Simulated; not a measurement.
This AlCl₃ structure is the end of a relaxation. The cell was found from a structure generator's guess, not taken from experiment.

Level of theory: DFT PBE, scalar-relativistic, plane waves, PAW. Cutoff 420 eV, Γ-centred mesh, Gaussian smearing, no spin polarisation.

```
Al Cl
1.0
     6.91564    0.00000    0.00000
    -3.45782    5.98912    0.00000
     0.00000    0.00000    3.14417
Al Cl
1 3
Direct
  0.00000 0.00000 0.50000
  0.25765 0.00000 0.00000
  0.00000 0.25765 0.00000
  0.74235 0.74235 0.00000
```

The zero of energy is the elements' standard structures at the same level (Cl₂ as a molecule); no fitted shifts are applied.

Problem. Find its symmetry and describe it.

Solution. P-62m (No. 189). Conventional cell: a = 6.916 Å, c = 3.144 Å. Al is surrounded by 6 Cl at 2.38 Å; around Cl lie 2 Al at 2.38 Å.

Problem. What is its formation energy per atom?

Solution. −1.369 eV/atom.

Problem. Is it a metal?

Solution. No, the gap on the 6×6×8 mesh is 3.90 eV.

The last run used a 6×6×8 mesh (in the run's order of axes) for its 4-atom cell and Gaussian smearing of 0.02 eV. No dispersion correction is applied, so the spacing and binding between layers, chains or molecules are poorly described. Kohn–Sham gaps at this level usually fall short of measured ones. Symmetry constrained the relaxation, so the result can be a saddle point. Another cell of AlCl3 relaxed alike, in C2/m (a cell as deposited in COD), lies 189 meV/atom lower, so this cell isn't the stable form at this level.

Wall-clock times, where recorded: PBE single point (4 atoms), 5.2 s; PBE cell relaxation (4 runs, 4 to 8 atoms), 8.8 to 98 s each. They ran on one thread of Intel Xeon at 2.5 GHz (Skylake/Cascade Lake). Launch command: `dft run input.yaml --threads 1 --pin off --max-ram 2560MiB --backend cpu --events-out ev --progress --plain --runs-dir out`. This isn't a like-for-like benchmark. The hosts were shared, so the times are rough. The program was a development build.
